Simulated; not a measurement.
Here is a calculation.

input.yaml

```yaml
crystal:
  lattice: { a: 5.6608, b: 5.6608, c: 5.6608, alpha: 90.0, beta: 90.0, gamma: 90.0 }
  space_group: 216
  reduce_to_primitive: true
  atoms:
    - { symbol: As, wyckoff: "4c", position: [0.25, 0.25, 0.25] }
    - { symbol: Al, wyckoff: "4a", position: [0.0, 0.0, 0.0] }
hamiltonian:
  xc: b3lyp5
  pseudopotentials: { kind: paw_fr }
magnetization:
  noncollinear: true
  spin_orbit: true
kpoints:
  mp_grid: { grid: [5, 5, 5] }
scf:
  occupations: { method: gaussian, width: 0.02 }
  n_extra_bands: 6
output:
  forces: true
  stress: true
  eigenvalues: true
  dos: { projected: true, de: 0.05 }
  write_density: true
  write_potential: true
  elf: true
  volumetric_format: npy
```

Potentials or basis: built-in PAW.

Command:

```bash
$ dft run input.yaml --threads 1 --pin off --max-ram 2560MiB --backend cpu --events-out ev --progress --plain --runs-dir out
```

Problem. Predict the pressure.

Solution. 3.1 GPa.

Problem. What does it give for the band gap on the k mesh?

Solution. 2.84 eV, indirect (least direct gap 3.21 eV).

Caveat: odd divisions of the mesh miss points on the zone boundary, where band edges often lie, so the gap on the mesh can be too wide; the PAW data sets come from PBE, with cores solved anew for the run's functional, which leaves a small shift of forces and pressure; the thresholds are loose for stress. A k mesh can miss the band edges.

Time and hardware: the run behind this (2 atoms in its input) took 97 s on one thread of Arm Neoverse V2, with a peak memory of 1.1 GiB. The host was shared, and the program was a development build.
